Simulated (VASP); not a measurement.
H4NF:

```xyz
12
Lattice="4.4360 0.0000 0.0000 -2.2180 3.8417 0.0000 0.0000 0.0000 7.1580" Properties=species:S:1:pos:R:3 pbc="T T T"
H     0.0000    2.5611    1.6270
H     2.2180    1.2806    5.2060
H     0.8582    2.0656    3.0285
H     3.0762    1.7760    6.6075
H     0.0000    3.5521    3.0285
H     1.3598    1.7760    6.6075
H    -0.8582    2.0656    3.0285
H     2.2180    0.2896    6.6075
N     0.0000    2.5611    2.6794
N     2.2180    1.2806    6.2584
F     0.0000    2.5611   -0.0171
F     2.2180    1.2806    3.5619
```

The cell isn't the ideal one: ions relaxed at fixed cell.

Base run:

- Program: VASP 6.6.1
- Functional: PBE
- Potentials or basis: VASP PAW PBE potentials, release 64 (H, N, F)
- Cutoff: 520 eV
- k mesh: 5 × 5 × 3
- Occupations: fermi-dirac, width 0.02 eV
- Spin: no spin polarisation

Its results: band gap on the k mesh 6.01 eV, indirect (least direct gap 6.25 eV); pressure 0.3 GPa; largest force 0.025 eV/Å.

**Question.** The run is repeated on the same cell with these changes: functional from PBE to r2SCAN; further incar settings from ALGO = Normal; EDIFF = 1e-06; NBANDS = 28 to ALGO = Normal; EDIFF = 1e-08; NBANDS = 28. What comes out?

**Answer.** Band gap on the k mesh 6.58 eV, indirect (least direct gap 6.83 eV); pressure -1.5 GPa; largest force 0.316 eV/Å.

Caveats: an odd mesh through Γ misses points on the zone boundary, where band edges often lie; the PAW data sets were made with another functional, which shifts forces and pressure a little (some runs).

Of two timed runs behind this (inputs of 12 atoms), the shorter needed 72 s of wall time and the longer 6.3 min, on one MPI rank of AMD EPYC 7R43 (Zen 3). Of these: PBE single point, 72 s. Launch command: `mpirun -np 1 vasp_std > vasp.out`. The hosts were shared with other jobs, which can slow a run.
